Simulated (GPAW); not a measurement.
Here is a GPAW 26.7.0 calculation.

The input run.py:

```python
from ase import Atoms
from ase.dft.bandgap import bandgap
from ase.io import write
from ase.units import GPa
from gpaw import GPAW, PW

atoms = Atoms(['K', 'K', 'S'],
              cell=[[0.0, 3.7069394613, 3.7069394613],
                    [3.7069394613, 0.0, 3.7069394613],
                    [3.7069394613, 3.7069394613, 0.0]],
              scaled_positions=[[0.25, 0.25, 0.25],
                                [0.75, 0.75, 0.75],
                                [0.0, 0.0, 0.0]],
              pbc=True)

calc = GPAW(mode=PW(450),
            xc='LDA',
            kpts={'size': (5, 5, 5), 'gamma': True},
            occupations={'name': 'fermi-dirac', 'width': 0.05},
            nbands=22,
            maxiter=120,
            txt='gpaw.txt')
atoms.calc = calc
energy = atoms.get_potential_energy()
forces = atoms.get_forces()
stress = atoms.get_stress()
calc.write('gs.gpw')
write('result.traj', atoms)
print(f'Energy: {energy:.6f} eV')
print('Forces (eV/A):')
print(forces.round(4))
print('Stress (GPa):', (stress / GPa).round(3))
print('Fermi level:', round(calc.get_fermi_level(), 4), 'eV')
print(f'Gap: {bandgap(calc)[0]:.4f} eV, direct: {bandgap(calc, direct=True)[0]:.4f} eV')
```

Potentials or basis: the program's PAW data sets (release 1.2.1) made for this functional, pw.

The run is started by

```sh
$ OMP_NUM_THREADS=1 python run.py
```

(1) Predict the pressure.

(2) Estimate the band gap on the k mesh.

Answers

(1) -2.2 GPa.

(2) 2.11 eV, indirect (least direct gap 2.30 eV).

Caveat: the cutoff is short for stress and forces, so pressures can be off by a GPa or more; an odd mesh through Γ misses points on the zone boundary, where band edges often lie.

Timing: a run of the LDA single point behind this (3 atoms in its input) took 12 s (wall time) on one thread of Arm Neoverse V1. The host was shared with other jobs, which can slow a run.
